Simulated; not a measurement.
## HgPt: the change of pressure and energy less free atoms with volume per atom

All results are calculated. Periodic Kohn-Sham DFT of a crystal at fixed atoms; pressure and stress are positive in compression; the energy is the free energy less that of spherical unpolarised free atoms; site moments are those in the method's own spheres, positive along +z.

Cell of the first row (space group P4/mmm, No. 123):
```
cell vectors (Å)
   2.9206     0.0000     0.0000
   0.0000     2.9206     0.0000
   0.0000     0.0000     3.7602
atoms (fractions of the cell vectors)
Hg  0.00000  0.00000  0.00000
Pt  0.50000  0.50000  0.50000
```

Settings of every row: method all-electron LAPW; functional PBE; relativity scalar; k mesh 12x12x10; filling fermi-dirac; smearing width 0.05 eV; basis error target 0.25 meV/atom; nucleus gaussian.

Atom start moment: 0 on all atoms.

Limits: no spin-orbit coupling on heavy atoms.

| row | volume per atom (Å³) | pressure (GPa) | energy less free atoms (eV/atom) |
| --- | --- | --- | --- |
| 1 | 16.037 | 24.285 | -2.9697 |
| 2 | 16.459 | ? | ? |
| 3 | 16.881 | 11.922 | -3.0634 |
| 4 | 17.303 | 7.048 | -3.0882 |
| 5 | 17.725 | 2.889 | -3.1011 |

Question: what pressure and energy less free atoms should row 2 give?

Worked fit of pressure. Take u = (V_r/V)^(2/3) − 1 with V_r = 17.092 Å³ an atom, which is twice the finite (Eulerian) strain; such expansions in the strain, on which the Birch-Murnaghan equation of state is built, carry the rest volume and the bulk modulus. The shown rows have u = 0.04339, 0.00832, -0.00815, -0.02395. Least squares give pressure = 9.3856 + 296.795 × u + 1073.14 × u² GPa; a straight line predicts inner rows, each left out in turn, worse (root mean square 0.74 against 0.02 GPa). The rows lie off it by 0.001, -0.007, 0.010, -0.004 (root mean square 0.0064 GPa). The withheld row has u = 0.02548, so the fit gives 9.3856 + 296.795 × (0.02548) + 1073.14 × (0.02548)² = 17.645 GPa.

The calculation gave 17.624 GPa. The fit lies 0.021 GPa (0.098 % of the column's range) above it; its largest miss of a shown row is 0.010 GPa.

Worked fit of energy less free atoms. Take u = (V_r/V)^(2/3) − 1 with V_r = 17.092 Å³ an atom, which is twice the finite (Eulerian) strain; such expansions in the strain, on which the Birch-Murnaghan equation of state is built, carry the rest volume and the bulk modulus. The shown rows have u = 0.04339, 0.00832, -0.00815, -0.02395. Least squares give energy less free atoms = −3.07746 + 1.5176 × u + 22.252 × u² eV/atom; a straight line predicts inner rows, each left out in turn, worse (root mean square 0.015 against 0.0003 eV/atom). The rows lie off it by 0.0000, -0.0001, 0.0002, -0.0001. The withheld row has u = 0.02548, so the fit gives −3.07746 + 1.5176 × (0.02548) + 22.252 × (0.02548)² = -3.0243 eV/atom.

The calculation gave -3.0247 eV/atom. The fit lies 0.0004 eV/atom (0.3 % of the column's range) above it; its largest miss of a shown row is 0.0002 eV/atom.

Run times: 5 timed runs behind this (inputs of 2 atoms) took 63 to 88 s of wall time each (median 73 s), on one thread (processor not recorded). The program was a development build.
